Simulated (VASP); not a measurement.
# GaP (P6_3mc) in VASP: a series of runs, part 2 of 2

VASP 6.6.1.

## Step 3: Single point, PBE (strain -0.040 along x and y, +0.000 along z, atoms carried along)

File INCAR:

```
SYSTEM = GaP
PREC = Accurate ; ENCUT = 520
EDIFF = 1E-6 ; ISMEAR = 0
SIGMA = 0.05 ; LREAL = .False.
LASPH = .True. ; NELM = 60
ALGO = Normal ; ISIF = 2
LWAVE = .False. ; LCHARG = .False.
GGA = PE ; NBANDS = 26
```

File KPOINTS:

```
regular mesh
0
Gamma
  9 9 4
  0 0 0
```

File POSCAR:

```
GaP
1.0
    3.7258675896      0.0000000000      0.0000000000
   -1.8629337948      3.2266959838      0.0000000000
    0.0000000000      0.0000000000      6.3936801415
Ga P
2 2
Direct
    0.6666666667      0.3333333333      0.4999502976
    0.3333333333      0.6666666667      0.9999502976
    0.6666666667      0.3333333333      0.8740497024
    0.3333333333      0.6666666667      0.3740497024
```

Potentials or basis: VASP PAW PBE potentials, release 64 (Ga_d, P).

Started as:

```bash
$ cat potpaw_PBE.64/Ga_d/POTCAR potpaw_PBE.64/P/POTCAR > POTCAR
$ mpirun -np 1 vasp_std > vasp.out
```

OUTCAR:

```text
SYSTEM = GaP
   PREC = Accurate
   ENCUT = 520
   EDIFF = 1E-6
   ISMEAR = 0
   LREAL = .False.
   LASPH = .True.
   NELM = 60
   ISIF = 2
   GGA = PE

 ion  position               nearest neighbor table
   1  0.667  0.333  0.500-   4 2.30   4 2.30   4 2.30   3 2.39
   2  0.333  0.667  1.000-   3 2.30   3 2.30   3 2.30   4 2.39
   3  0.667  0.333  0.874-   2 2.30   2 2.30   2 2.30   1 2.39
   4  0.333  0.667  0.374-   1 2.30   1 2.30   1 2.30   2 2.39

  LATTYP: Found a hexagonal cell.
 ALAT       =     3.7258675896
 C/A-ratio  =     1.7160245199

  Lattice vectors:

 A1 = (   3.7258675896,   0.0000000000,   0.0000000000)
 A2 = (  -1.8629337948,   3.2266959838,   0.0000000000)
 A3 = (   0.0000000000,   0.0000000000,   6.3936801415)

Analysis of symmetry for initial positions (statically):
=====================================================================
 Subroutine PRICEL returns:
 Original cell was already a primitive cell.

 Routine SETGRP: Setting up the symmetry group for a
 hexagonal supercell.

 Subroutine GETGRP returns: Found 12 space group operations
 (whereof  6 operations were pure point group operations)
 out of a pool of 24 trial point group operations.

The static configuration has the point symmetry C_3v.
 The point group associated with its full space group is C_6v.

Analysis of symmetry for dynamics (positions and initial velocities):
=====================================================================
 Subroutine PRICEL returns:
 Original cell was already a primitive cell.

 Routine SETGRP: Setting up the symmetry group for a
 hexagonal supercell.

 Subroutine GETGRP returns: Found 12 space group operations
 (whereof  6 operations were pure point group operations)
 out of a pool of 24 trial point group operations.

The dynamic configuration has the point symmetry C_3v.
 The point group associated with its full space group is C_6v.

 Subroutine INISYM returns: Found 12 space group operations
 (whereof  6 operations are pure point group operations),
 and found     1 'primitive' translations

----------------------------------------------------------------------------------------

                                     Primitive cell

  volume of cell :      76.8664

  direct lattice vectors                    reciprocal lattice vectors
     3.725867590  0.000000000  0.000000000     0.268393864  0.154957270  0.000000000
    -1.862933795  3.226695984  0.000000000     0.000000000  0.309914540  0.000000000
     0.000000000  0.000000000  6.393680141     0.000000000  0.000000000  0.156404446

  length of vectors
     3.725867590  3.725867590  6.393680141     0.309914540  0.309914540  0.156404446

  position of ions in fractional coordinates (direct lattice)
     0.666666667  0.333333333  0.499950298
     0.333333333  0.666666667  0.999950298
     0.666666667  0.333333333  0.874049702
     0.333333333  0.666666667  0.374049702

  ion indices of the primitive-cell ions
   primitive index   ion index
                 1           1
                 2           2
                 3           3
                 4           4

[... 24 lines left out ...]
 Found     36 irreducible k-points:

 Following reciprocal coordinates:
            Coordinates               Weight
  0.000000  0.000000  0.000000      1.000000
  0.111111  0.000000  0.000000      6.000000
  0.222222 -0.000000  0.000000      6.000000
  0.333333  0.000000  0.000000      6.000000
  0.444444 -0.000000  0.000000      6.000000
  0.111111  0.111111  0.000000      6.000000
[... 16 lines left out ...]
  0.333333  0.222222  0.250000     24.000000
  0.333333  0.333333  0.250000      4.000000
 [... further k-points ...]
   k-points           NKPTS =     36   k-points in BZ     NKDIM =     36   number of bands    NBANDS=     26
   number of dos      NEDOS =    301   number of ions     NIONS =      4
   total plane-waves  NPLWV =  37632
   dimension x,y,z NGX =    28 NGY =   28 NGZ =   48
   dimension x,y,z NGXF=    56 NGYF=   56 NGZF=   96
   ions per type =               2   2
   NGX,Y,Z   is equivalent  to a cutoff of  12.49, 12.49, 12.48 a.u.
   NGXF,Y,Z  is equivalent  to a cutoff of  24.99, 24.99, 24.96 a.u.
 SYSTEM =  GaP
   PREC   = accura    normal or accurate (medium, high low for compatibility)
   ISTART =      0    job   : 0-new  1-cont  2-samecut
   ICHARG =      2    charge: 1-file 2-atom 10-const
   ISPIN  =      1    spin polarized calculation?
   LNONCOLLINEAR =      F non collinear calculations
   LSORBIT =      F    spin-orbit coupling
   LASPH  =      T    aspherical Exc in radial PAW
   ENCUT  =  520.0 eV  38.22 Ry    6.18 a.u.   6.93  6.93 11.89*2*pi/ulx,y,z
   NELM   =     60;   NELMIN=  2; NELMDL= -5     # of ELM steps
   EDIFF  = 0.1E-05   stopping-criterion for ELM
   LREAL  =      F    real-space projection
   EDIFFG = 0.1E-04   stopping-criterion for IOM
   NSW    =      0    number of steps for IOM
   IBRION =     -1    ionic relax: 0-MD 1-quasi-New 2-CG
   NFREE  =      0    steps in history (QN), initial steepest desc. (CG)
   ISIF   =      2    stress and relaxation
   ISYM   =      2    0-nonsym 1-usesym 2-fastsym
   POTIM  = 0.5000    time-step for ionic-motion
   TEBEG  =    0.0;   TEEND  =   0.0 temperature during run
   PSTRESS=    0.0 pullay stress
   NELECT =      36.0000    total number of electrons
   NUPDOWN=      -1.0000    fix difference up-down
   EMIN   =  10.00;   EMAX   =-10.00  energy-range for DOS
   EFERMI =   0.00;   METHOD = LEGACY
   ISMEAR =     0;   SIGMA  =   0.05  broadening in eV -4-tet -1-fermi 0-gaus
   EFERMI_NEDOS =   21; number of points for ismear=-14 and -15
   IALGO  =     38    algorithm
   IMIX   =      4    mixing-type and parameters
     AMIX     =   0.40;   BMIX     =  1.00
     AMIX_MAG =   1.60;   BMIX_MAG =  1.00
  volume/ion in A,a.u.               =      19.22       129.68
  Fermi-wavevector in a.u.,A,eV,Ry     =   1.271345  2.402494 21.991355  1.616319
  Thomas-Fermi vector in A             =   2.404283
   LORBIT       =      0    0 simple, 1 ext, 2 COOP (PROOUT), +10 PAW based schemes
   GGA     = PE    functional components
   LHFCALC =     F    Hartree Fock is set to
   AEXX    =    0.0000 exact exchange contribution
   IVDW    =     0    specifies the selected vdW correction
   LEPSILON=     F    determine dielectric tensor
   LRPA    =     F    only Hartree local field effects (RPA)
 non-spin polarized calculation
 Gauss-broadening in eV      SIGMA  =   0.05
  energy-cutoff  :      520.00
  volume of cell :       76.87
 maximum number of plane-waves:      2084
 NGX is ok and might be reduce to    28
   NGX = 13   NGY = 13   NGZ = 23

 number of electron      36.0000011 magnetization

 Free energy of the ion-electron system (eV)
  ---------------------------------------------------
  ext. energy  EPLUGINS =         0.00000000
  ---------------------------------------------------
  free energy    TOTEN  =       -18.01749709 eV

  energy without entropy =      -18.01749709  energy(sigma->0) =      -18.01749709

 E-fermi :   5.6055     XC(G=0): -10.0700

 val. band max:        5.3478650679   @ k =   0.0000   0.0000   0.0000
 cond. band min:       6.9058751354   @ k =   0.3333   0.0000   0.2500
 fundamental gap:      1.5580100674
 Fermi energy:         5.6054702867

 k-point     1 :       0.0000    0.0000    0.0000
  band No.  band energies     occupation
      1      -9.5484      2.00000
      2      -9.4611      2.00000
      3      -9.4611      2.00000
      4      -9.4565      2.00000
      5      -9.4465      2.00000
      6      -9.4465      2.00000
[... 685 lines left out ...]
     25      13.4746      0.00000
     26      14.0600      0.00000

 [... further k-points ...]

------------------------ aborting loop because EDIFF is reached ----------------------------------------

  FORCE on cell =-STRESS in cart. coord.  units (eV):
  Direction    XX          YY          ZZ          XY          YZ          ZX
  --------------------------------------------------------------------------------------
  -------------------------------------------------------------------------------------
  Total        5.0971295      5.0971295      0.9181792      0.0000000      0.0000000     -0.0000000
  in kB      106.2428899    106.2428899     19.1382255      0.0000000      0.0000000     -0.0000000
  external PRESSURE =      77.2080018 kB  Pullay stress =       0.0000000 kB

 VOLUME and BASIS-vectors are now :
 -----------------------------------------------------------------------------
  energy-cutoff  :      520.00
  volume of cell :       76.87
      direct lattice vectors                 reciprocal lattice vectors
     3.725867590  0.000000000  0.000000000     0.268393864  0.154957270  0.000000000
    -1.862933795  3.226695984  0.000000000     0.000000000  0.309914540  0.000000000
     0.000000000  0.000000000  6.393680141     0.000000000  0.000000000  0.156404446

 POSITION                                       TOTAL-FORCE (eV/Angst)
 -----------------------------------------------------------------------------------
      1.86293      1.07557      3.19652        -0.000000      0.000000      0.426777
     -0.00000      2.15113      6.39336         0.000000     -0.000000      0.426777
      1.86293      1.07557      5.58839        -0.000000      0.000000     -0.426777
     -0.00000      2.15113      2.39155         0.000000     -0.000000     -0.426777
 -----------------------------------------------------------------------------------
    total drift:                               -0.000000     -0.000000     -0.001202

  FREE ENERGIE OF THE ION-ELECTRON SYSTEM (eV)
  ---------------------------------------------------
  free  energy   TOTEN  =       -18.0174970919 eV

  energy  without entropy=      -18.0174970919  energy(sigma->0) =      -18.01749709
```

OSZICAR:

```text
N       E                     dE             d eps       ncg     rms          rms(c)
DAV:   1     0.248453286768E+03    0.24845E+03   -0.17211E+04  1900   0.210E+03
DAV:   2     0.110611453782E+02   -0.23739E+03   -0.22727E+03  2008   0.455E+02
DAV:   3    -0.176104046434E+02   -0.28672E+02   -0.28007E+02  2308   0.125E+02
DAV:   4    -0.185785530944E+02   -0.96815E+00   -0.96474E+00  2230   0.235E+01
DAV:   5    -0.186049940613E+02   -0.26441E-01   -0.26412E-01  2506   0.361E+00    0.644E+00
DAV:   6    -0.180767235269E+02    0.52827E+00   -0.88795E-01  2636   0.139E+01    0.396E+00
DAV:   7    -0.180168065666E+02    0.59917E-01   -0.45697E-01  2208   0.363E+00    0.158E+00
DAV:   8    -0.180179960865E+02   -0.11895E-02   -0.82176E-02  2330   0.370E+00    0.244E-01
DAV:   9    -0.180172536020E+02    0.74248E-03   -0.12520E-02  2366   0.208E+00    0.860E-02
DAV:  10    -0.180173778797E+02   -0.12428E-03   -0.17384E-03  2600   0.438E-01    0.571E-02
DAV:  11    -0.180174978696E+02   -0.11999E-03   -0.28002E-04  2126   0.992E-02    0.417E-02
DAV:  12    -0.180174957349E+02    0.21347E-05   -0.10501E-05  2432   0.375E-02    0.200E-02
DAV:  13    -0.180174976620E+02   -0.19271E-05   -0.13016E-05  2450   0.429E-02    0.562E-03
DAV:  14    -0.180174970919E+02    0.57015E-06   -0.26650E-06  1642   0.225E-02
   1 F= -.18017497E+02 E0= -.18017497E+02  d E =-.516235E-15
```

stdout:

```text
POSCAR found type information on POSCAR GaP
 POSCAR found :  2 types and       4 ions
 scaLAPACK will be used
 LDA part: xc-table for (Slater+PW92), standard interpolation
 POSCAR, INCAR and KPOINTS ok, starting setup
 FFT: planning ... GRIDC
 FFT: planning ... GRID_SOFT
 FFT: planning ... GRID
 WAVECAR not read
 entering main loop
```

It took 49 s on 1 thread of Intel Xeon Platinum 8375C at 2.90GHz (Ice Lake), shared host; peak memory 0.21 GiB.

Results:

```yaml
Free_energy: -18.0175 eV
Pressure: 7.7 GPa
Largest_force: 0.427 eV/Å
Band_gap_on_the_k_mesh: 1.56 eV, indirect (least direct gap 1.87 eV)
```

Forces in eV/Å, atoms in the order of the input:
```
Ga   0.000  0.000  0.427
Ga   0.000  0.000  0.427
P    0.000  0.000 -0.427
P    0.000  0.000 -0.427
```

Stress tensor (GPa, compression positive):
```
10.62  0.00  0.00
 0.00 10.62  0.00
 0.00  0.00  1.91
```

Levels at points of the mesh, in eV from the valence-band top:
| k point | band 14 | band 15 | band 16 | band 17 | band 18 | band 19 | band 20 | band 21 | band 22 | band 23 |
| --- | --- | --- | --- | --- | --- | --- | --- | --- | --- | --- |
| (0.00, 0.00, 0.00) | -1.16 | -1.16 | -0.36 | 0.00 | 0.00 | 1.87 | 1.94 | 3.78 | 3.78 | 3.83 |
| (0.00, 0.00, 0.50) | -4.35 | -0.65 | -0.65 | -0.65 | -0.65 | 2.56 | 2.56 | 4.51 | 4.51 | 4.51 |

Caveat: an odd mesh through Γ misses points on the zone boundary, where band edges often lie.

## Step 4: Single point, PBE (strain +0.000 along x and y, -0.040 along z, atoms carried along)

File INCAR:

```
PREC = Accurate
ENCUT = 520
EDIFF = 1E-6
ISMEAR = 0
SIGMA = 0.05
LREAL = False
LASPH = True
NELM = 100
ALGO = Normal
ISIF = 2
LWAVE = False
LCHARG = False
GGA = PE
NBANDS = 26
```

File KPOINTS:

```
Automatic mesh
0
Gamma
  9 9 4
```

File POSCAR:

```
GaP
1.0
    3.8811120725      0.0000000000      0.0000000000
   -1.9405560363      3.3611416497      0.0000000000
    0.0000000000      0.0000000000      6.1379329358
Ga P
2 2
Direct
    0.6666666667      0.3333333333      0.4999502976
    0.3333333333      0.6666666667      0.9999502976
    0.6666666667      0.3333333333      0.8740497024
    0.3333333333      0.6666666667      0.3740497024
```

Potentials or basis: VASP PAW PBE potentials, release 64 (Ga_d, P).

Started as:

```bash
$ cat potpaw_PBE.64/Ga_d/POTCAR potpaw_PBE.64/P/POTCAR > POTCAR
$ mpirun -np 1 vasp_std > vasp.out
```

OUTCAR:

```text
PREC = Accurate
   ENCUT = 520
   EDIFF = 1E-6
   ISMEAR = 0
   LREAL = False
   LASPH = True
   NELM = 100
   ISIF = 2
   GGA = PE

 ion  position               nearest neighbor table
   1  0.667  0.333  0.500-   3 2.30   4 2.37   4 2.37   4 2.37
   2  0.333  0.667  1.000-   4 2.30   3 2.37   3 2.37   3 2.37
   3  0.667  0.333  0.874-   1 2.30   2 2.37   2 2.37   2 2.37
   4  0.333  0.667  0.374-   2 2.30   1 2.37   1 2.37   1 2.37

  LATTYP: Found a hexagonal cell.
 ALAT       =     3.8811120725
 C/A-ratio  =     1.5814881975

  Lattice vectors:

 A1 = (   3.8811120725,   0.0000000000,   0.0000000000)
 A2 = (  -1.9405560363,   3.3611416497,   0.0000000000)
 A3 = (   0.0000000000,   0.0000000000,   6.1379329358)

Analysis of symmetry for initial positions (statically):
=====================================================================
 Subroutine PRICEL returns:
 Original cell was already a primitive cell.

 Routine SETGRP: Setting up the symmetry group for a
 hexagonal supercell.

 Subroutine GETGRP returns: Found 12 space group operations
[... 171 lines left out ...]
  energy without entropy =      -18.12427864  energy(sigma->0) =      -18.12427864

 E-fermi :   5.0585     XC(G=0):  -9.8750

 val. band max:        4.8374553065   @ k =   0.0000   0.0000   0.0000
 cond. band min:       5.8529304066   @ k =   0.0000   0.0000   0.0000
 fundamental gap:      1.0154751001
 Fermi energy:         5.0585187849

 k-point     1 :       0.0000    0.0000    0.0000
  band No.  band energies     occupation
      1      -9.9171      2.00000
      2      -9.8224      2.00000
      3      -9.8019      2.00000
      4      -9.8019      2.00000
      5      -9.7848      2.00000
      6      -9.7848      2.00000
[... 685 lines left out ...]
     25      13.0922      0.00000
     26      13.1044      0.00000

 [... further k-points ...]

------------------------ aborting loop because EDIFF is reached ----------------------------------------

  FORCE on cell =-STRESS in cart. coord.  units (eV):
  Direction    XX          YY          ZZ          XY          YZ          ZX
  --------------------------------------------------------------------------------------
  -------------------------------------------------------------------------------------
  Total        0.4323276      0.4323276      4.7837704     -0.0000000      0.0000000      0.0000000
  in kB        8.6508422      8.6508422     95.7228839     -0.0000000      0.0000000      0.0000000
  external PRESSURE =      37.6748561 kB  Pullay stress =       0.0000000 kB

 VOLUME and BASIS-vectors are now :
 -----------------------------------------------------------------------------
  energy-cutoff  :      520.00
  volume of cell :       80.07
      direct lattice vectors                 reciprocal lattice vectors
     3.881112073  0.000000000  0.000000000     0.257658110  0.148758979  0.000000000
    -1.940556036  3.361141650  0.000000000     0.000000000  0.297517958  0.000000000
     0.000000000  0.000000000  6.137932936     0.000000000  0.000000000  0.162921298

 POSITION                                       TOTAL-FORCE (eV/Angst)
 -----------------------------------------------------------------------------------
      1.94056      1.12038      3.06866        -0.000000     -0.000000     -0.420417
     -0.00000      2.24076      6.13763        -0.000000      0.000000     -0.420417
      1.94056      1.12038      5.36486        -0.000000      0.000000      0.420417
     -0.00000      2.24076      2.29589         0.000000      0.000000      0.420417
 -----------------------------------------------------------------------------------
    total drift:                               -0.000000     -0.000000      0.001129

  FREE ENERGIE OF THE ION-ELECTRON SYSTEM (eV)
  ---------------------------------------------------
  free  energy   TOTEN  =       -18.1242786434 eV

  energy  without entropy=      -18.1242786434  energy(sigma->0) =      -18.12427864
```

OSZICAR:

```text
N       E                     dE             d eps       ncg     rms          rms(c)
DAV:   1     0.247960737445E+03    0.24796E+03   -0.17150E+04  1900   0.207E+03
DAV:   2     0.111872404268E+02   -0.23677E+03   -0.22736E+03  2008   0.440E+02
DAV:   3    -0.177039043650E+02   -0.28891E+02   -0.28488E+02  2356   0.124E+02
DAV:   4    -0.186611473374E+02   -0.95724E+00   -0.95424E+00  2266   0.231E+01
DAV:   5    -0.186860768858E+02   -0.24930E-01   -0.24912E-01  2454   0.341E+00    0.614E+00
DAV:   6    -0.181765208219E+02    0.50956E+00   -0.88065E-01  2662   0.132E+01    0.376E+00
DAV:   7    -0.181232270642E+02    0.53294E-01   -0.41323E-01  2138   0.332E+00    0.157E+00
DAV:   8    -0.181247406734E+02   -0.15136E-02   -0.74558E-02  2328   0.348E+00    0.190E-01
DAV:   9    -0.181238860143E+02    0.85466E-03   -0.11311E-02  2348   0.191E+00    0.688E-02
DAV:  10    -0.181241306169E+02   -0.24460E-03   -0.14666E-03  2346   0.336E-01    0.429E-02
DAV:  11    -0.181242776691E+02   -0.14705E-03   -0.27102E-04  2148   0.927E-02    0.326E-02
DAV:  12    -0.181242788723E+02   -0.12032E-05   -0.13284E-05  2628   0.540E-02    0.179E-02
DAV:  13    -0.181242786434E+02    0.22889E-06   -0.68420E-06  2272   0.316E-02
   1 F= -.18124279E+02 E0= -.18124279E+02  d E =-.564190E-12
```

It took 60 s on 1 thread of Intel Xeon Platinum 8375C at 2.90GHz (Ice Lake), shared host; peak memory 0.22 GiB.

Results:

```yaml
Free_energy: -18.1243 eV
Pressure: 3.8 GPa
Largest_force: 0.420 eV/Å
Band_gap_on_the_k_mesh: 1.02 eV, direct
```

Forces in eV/Å, atoms in the order of the input:
```
Ga   0.000  0.000 -0.420
Ga   0.000  0.000 -0.420
P    0.000  0.000  0.420
P    0.000  0.000  0.420
```

Caveat: an odd mesh through Γ misses points on the zone boundary, where band edges often lie.

## Step 5: Overview

| cell | gap on the mesh (eV) | pressure (GPa) | largest force (eV/Å) |
| --- | --- | --- | --- |
| strain -0.080 along x and y, +0.080 along z, atoms carried along | 0.35 | 11.9 | 1.11 |
| strain -0.040 along x and y, +0.000 along z, atoms carried along | 1.56 | 7.7 | 0.43 |
| strain +0.000 along x and y, -0.040 along z, atoms carried along | 1.02 | 3.8 | 0.42 |

Alike in all rows: task single point; level PBE; potentials or basis VASP PAW PBE potentials, release 64 (Ga_d, P); no spin polarisation; k mesh 9 × 9 × 4; cutoff (eV) 520; smearing gaussian 0.05 eV.

Caveats: an odd mesh through Γ misses points on the zone boundary, where band edges often lie; forces of over 1 eV/Å show positions far from the minimum, so gaps and moduli don't describe the material at rest (some runs).

Total energies depend on the potentials used, so only differences within one code and one set of settings carry meaning.
